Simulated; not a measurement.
NbInO4 squeezed and stretched

A database entry relaxed whole under r2SCAN (P2/c):

```
CELL_PARAMETERS angstrom
4.85839 0.00000 0.00479
0.00000 5.79746 0.00000
-0.09684 0.00000 5.15355
ATOMIC_POSITIONS crystal
Nb 0.00000 0.17819 0.25000
Nb 0.00000 0.82181 0.75000
In 0.50000 0.68125 0.25000
In 0.50000 0.31875 0.75000
O 0.25972 0.61888 0.90119
O 0.74028 0.61888 0.59881
O 0.74028 0.38112 0.09881
O 0.25972 0.38112 0.40119
O 0.21483 0.89728 0.43841
O 0.78517 0.89728 0.06159
O 0.78517 0.10272 0.56159
O 0.21483 0.10272 0.93841
```

The cell was scaled uniformly, its shape held, and the atoms relaxed at each volume with plane-wave PAW DFT (r2SCAN, 500 eV, 6×4×4 Γ-centred mesh, fermi-dirac occupations of width 0.020 eV; no spin, no spin-orbit coupling). One row is withheld.

```csv
volume (Å³/atom),energy over the lowest (meV/atom),pressure (GPa),gap over mesh and path (eV)
11.371,27.2,12.53,3.995
11.613,11.7,8.01,3.942
11.855,2.8,3.83,3.868
12.097,0.0,0.02,3.772
12.339,2.7,-3.50,3.678
12.580,?,?,?
12.822,22.7,-9.54,3.483
```

Task: Fit the pressures of the other rows to the third-order Birch-Murnaghan form.

Result: With f = [(V₀/V)^(2/3) − 1]/2 and P = 3B₀f(1 + 2f)^(5/2)[1 + 3(B₀′ − 4)f/2], least squares gives V₀ = 12.10 Å³ an atom, B₀ = 182 GPa and B₀′ = 3.5; the rows miss the fit by 0.03 GPa. The slope of the energies differs from these pressures by less than 0.05 GPa.

Task: How does the gap move with volume?

Result: A parabola in ln(V/V₀) through the other rows has the slope dE_g/d ln V = -4.4 eV at V₀, so by B₀ the gap moves by +24 meV a GPa at this fixed shape: it widens under pressure.

Task: What does the withheld row hold?

Result: The fit gives -6.65 GPa at 12.580 Å³; the run gave -6.68 GPa and 10.4 meV an atom. Its gap is 3.580 eV, against 3.586 eV from the parabola.

Caveats: the shape of the cell was held, so B₀ is an upper bound where the axes differ in stiffness; 0 K, fixed nuclei; the symmetry was kept, and this need not be the phase that is stable at 0 K; one mesh for all volumes; r2SCAN gaps lie as a rule under measured ones; the slope of the gap can be off by tens of per cent, more where shallow d levels or spin-orbit coupling act on the edges; pressure is positive in compression.

Run times: 8 timed runs behind this (inputs of 12 atoms) took 51 s to 1.7 min of wall time each (median 71 s), on 4 threads of Arm Neoverse V1. Launch command: `dft run input.yaml --threads 4 --pin off --max-ram 10240MiB --backend cpu --events-out ev --progress --plain --runs-dir out`. The hosts were shared, so the times are rough. The program was a development build.
